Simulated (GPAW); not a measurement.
Crystal: TiCo.

```
Co Ti
1.0
     2.98611    0.00000    0.00000
     0.00000    2.98611    0.00000
     0.00000    0.00000    2.98611
Co Ti
1 1
Direct
  0.50000 0.50000 0.50000
  0.00000 0.00000 0.00000
```

The cell comes from a database or a generator and needn't be the stable form of this composition.

| Property | Result |
| --- | --- |
| Program | GPAW 26.7.0 |
| Task | relaxation of cell and atoms |
| Functional | PBEsol |
| Dispersion | D4 |
| Potentials or basis | PAW data sets generated in the run's folder for this functional |
| Cutoff | 600 eV |
| Basis | pw |
| k mesh | 9 × 9 × 9 |
| Occupations | fermi-dirac, width 0.05 eV |
| Spin | collinear spin, ferromagnetic start |
| Starting moments | [2.0, 1.0] μB |

At the start: pressure -10.5 GPa; volume 13.31 Å³/atom.

**Question.** How do energy, volume and symmetry change on relaxing?

**Answer.** Over 4 steps the energy falls by 21.9 meV/atom and the volume is 12.53 Å³/atom (-5.9 %); space group Pm-3m (No. 221, to 0.05 Å); moment 0.58 μB per cell.

Step by step:
```tsv
step	energy change (eV)	largest force (eV/Å)	pressure (GPa)	volume (Å³)
1	0.0000	0.0000	-10.46	26.63
2	-0.0245	0.0000	-7.60	26.14
3	-0.0428	0.0000	0.76	24.95
4	-0.0438	0.0000	-0.04	25.05
```

Final structure:
```cif
data_structure
_symmetry_space_group_name_H-M 'P 1'
_symmetry_Int_Tables_number 1
_cell_length_a 2.9260
_cell_length_b 2.9260
_cell_length_c 2.9260
_cell_angle_alpha 90.000
_cell_angle_beta 90.000
_cell_angle_gamma 90.000
_cell_volume 25.05
loop_
_atom_site_label
_atom_site_type_symbol
_atom_site_fract_x
_atom_site_fract_y
_atom_site_fract_z
_atom_site_occupancy
Co1 Co 0.50000 0.50000 0.50000 1
Ti1 Ti 0.00000 0.00000 0.00000 1
```

Caveat: each step starts from the last one's moments, so a moment once lost doesn't come back; the real-space grid changes only in steps as the cell moves; pairwise dispersion overbinds metals, which lowers pressure and volume.

The PBEsol+D4 cell relaxation behind this (2 atoms in its input) took 6.9 min of wall time on one thread of Intel Xeon at 2.5 GHz (Skylake/Cascade Lake). The host was shared with other jobs.
